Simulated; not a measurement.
# Calculated with an electronic-structure code: BaTiO3, settings compared

Run with:

```bash
dft run input.yaml --threads 1 --pin off --max-ram 2560MiB --backend cpu --events-out ev --progress --plain --runs-dir out
```

Input:

```yaml
crystal:
  lattice:
    - [8.1005367, 0.0, 0.0]
    - [0.0, 4.05026835, 0.0]
    - [0.0, 0.0, 4.05026835]
  atoms:
    - { symbol: Ba, position: [0.0, 0.0, 0.0] }
    - { symbol: Ba, position: [0.5, 0.0, 0.0] }
    - { symbol: Ti, position: [0.25, 0.5, 0.5] }
    - { symbol: Ti, position: [0.75, 0.5, 0.5] }
    - { symbol: O, position: [0.0, 0.5, 0.5] }
    - { symbol: O, position: [0.5, 0.5, 0.5] }
    - { symbol: O, position: [0.25, 0.0, 0.5] }
    - { symbol: O, position: [0.75, 0.0, 0.5] }
    - { symbol: O, position: [0.25, 0.5, 0.0] }
    - { symbol: O, position: [0.75, 0.5, 0.0] }
  symmetry: { tolerance: 0.0003 }
kpoints:
  mp_grid: { grid: [3, 5, 5], shift: [0, 0, 0] }
magnetization:
  spin_polarized: false
scf:
  occupations: { method: gaussian, width: 0.0689 }
hamiltonian:
  pseudopotentials: { kind: paw }
  xc: r2scan
basis:
  ecutwfc: 500
output:
  forces: true
  stress: true
  eigenvalues: true
  write_density: true
  write_potential: true
  elf: true
  volumetric_format: npy
```

Origin of the cell: a database entry, scaled a little.

Output of this run (shortened):

```
Pseudopotentials: kind: paw
Pseudopotential: Ba, paw, valence charge 10, recommended cutoff 500 eV (meta_gga), Ba.paw
Pseudopotential: Ti, paw, valence charge 12, recommended cutoff 500 eV (meta_gga), Ti.paw
Pseudopotential: O, paw, valence charge 6, recommended cutoff 500 eV (meta_gga), O.paw
Functional definition: r2SCAN
  exchange = r2scan_x(k0 = k0, k1 = k1, a1 = a1)
  correlation = r2scan_c
Crystal: 10 atoms, lattice volume = 132.887 Å³
Basis set: ecut = 500 eV, 3429 PW (Γ), exchange–correlation on 240×120×120 points (64 copies of the dense FFT grid, shifted against one another)
Bands: 50, of which v1, the nominal top of the filled ones, is band 40 counted from 1 (39 counted from 0)
Symmetry: 32 space group operations
[… 11 lines left out …]
Initial density: superposition of atomic densities (neutral atoms: chi_scale 0, normalization atom), corrected by the library's trained network
Functional: x = r2scan, c = r2scan; τ floored in thin density (d = 2e-4 eV/Å³)
SCF iter   1: F=—  HF=-20367.305431 eV  Δρ=2.22e-2  dr2=8.44e-1  dr2_τ=4.53e-1
SCF iter   2: F=—  HF=-20367.480896 eV  Δρ=1.22e-2  dr2=1.30e-1  dr2_τ=4.80e-2  defer=29
SCF iter   3: F=—  HF=-20367.463631 eV  Δρ=3.68e-3  dr2=1.25e-2  dr2_τ=9.04e-4  defer=29
SCF iter   4: F=—  HF=-20367.461808 eV  Δρ=1.51e-3  dr2=2.24e-3  dr2_τ=3.54e-4  defer=29
SCF iter   5: F=—  HF=-20367.461504 eV  Δρ=3.07e-4  dr2=9.91e-5  dr2_τ=8.17e-6  defer=29
SCF iter   6: F=—  HF=-20367.461509 eV  Δρ=7.75e-5  dr2=8.97e-6  dr2_τ=6.54e-7  defer=29
SCF iter   7: F=—  HF=-20367.461508 eV  Δρ=4.38e-5  dr2=2.28e-6  dr2_τ=2.63e-7  defer=29
SCF iter   8: F=-20367.461508 eV  HF=-20367.461508 eV  Δρ=8.26e-6  dr2=8.44e-8  dr2_τ=1.04e-8
SCF 1 converged in 8 iterations: F = -20367.461508 eV  dr2 = 8.44e-8
SCF converged after 8 iterations
Free energy (F): -20367.461508 eV
Harris-Foulkes:  -20367.461508 eV  (|F-HF|=5.60e-8)
Internal energy: -20367.461508 eV  (E = F + TS)
E sigma→0 (E₀):  -20367.461508 eV
Fermi energy:    10.500057 eV
--- Per-component energies (eV) ---
  E_band       = -389.310056
  E_kinetic    = 1938.189811
  E_local      = -4268.235152  (includes V_loc(G=0)·N_el)
  E_nonlocal   = 397.967969
  E_hartree    = 1657.012765
  E_xc         = -948.321938
  E_vxc        = -1205.343180  (∫ρ·V_xc dr)
  E_paw        = -13568.319698  (= ΣΔE_a)
  E_vpaw       = -639.509390  (= ΣTr[D̂ρ^β])
  E_aug_tail   = 0.006016  (compensation charges beyond the density's cutoff)
  E_vtau       = 73.587916  (kinetic-family band-sum trace: ∫τ·v_τ [+ j·A + Jᵃ·Aᵃ] dr)
  E_ewald      = -5575.203554
  E_core_change = -0.557728  (= ΣΔE_core)
  E_smearing   = -0.000000  (= −TS)
  Σ components = -20367.461508   (vs F -20367.461508, Δ=0.00e0)
--- Forces (eV/Å), atoms counted from 1 ---
  atom   1  Ba    -0.000000     0.000000    -0.000000
  atom   2  Ba     0.000000     0.000000    -0.000000
[… 3 lines left out …]
  atom   6  O     -0.000000     0.000000    -0.000000
  atom   7  O     -0.000000    -0.000000     0.000000
  atom   8  O     -0.000000    -0.000000     0.000000
  atom   9  O     -0.000000     0.000000     0.000000
  atom  10  O     -0.000000     0.000000     0.000000
  max |Σ_I F_I| component: 0.0 eV/Å
--- Stress (GPa, compression-positive) ---
       -6.910019       0.000000       0.000000
        0.000000      -6.896165       0.000000
        0.000000       0.000000      -6.896165
  P = ⅓ Tr σ = -6.9008 GPa (-69.008 kbar)
```

The same input was run again with these changes:

1. `kpoints.mp_grid.grid` [3, 5, 5] → [4, 6, 6]; `hamiltonian.xc` r2scan → pbesol; `scf.occupations.method` gaussian → fermi_dirac; `scf.occupations.width` 0.0689 → 0.1
2. `hamiltonian.pseudopotentials` { kind: paw } → { kind: nc }; `scf.initial_density.chi_scale` default → 0.3
3. `hamiltonian.pseudopotentials` { kind: paw } → { kind: nc }; `scf.mixing.algorithm` default → broyden; `scf.mixing.beta` default → 0.05
4. `basis.ecutwfc` 500 → "80 eV"; `scf.max_iter` default → 50

```csv
run,end,SCF iterations,P (GPa),max force component (eV/Å),moment (μB),ΔE(σ→0) (meV/atom)
base,converged,8,-6.90,0.000,–,0
1,converged,6,-9.45,0.000,–,–
2,converged,12,-5.39,0.000,–,–
3,converged,22,-5.39,0.000,–,–
4,converged,9,-30.79,0.000,–,70838.76
```

Energies are compared only where functional, datasets, charge and starting cell are the same.

Not properties of the system: run 4 (a cutoff far too low).

Run 2: the cutoff lies below the datasets' advice.
Run 3: the cutoff lies below the datasets' advice.
Run 4: the cutoff lies below the datasets' advice.

The base run took 15 s on 1 thread of Arm Neoverse V2, on a shared host, peak memory 0.65 GiB, from the program's own first density.
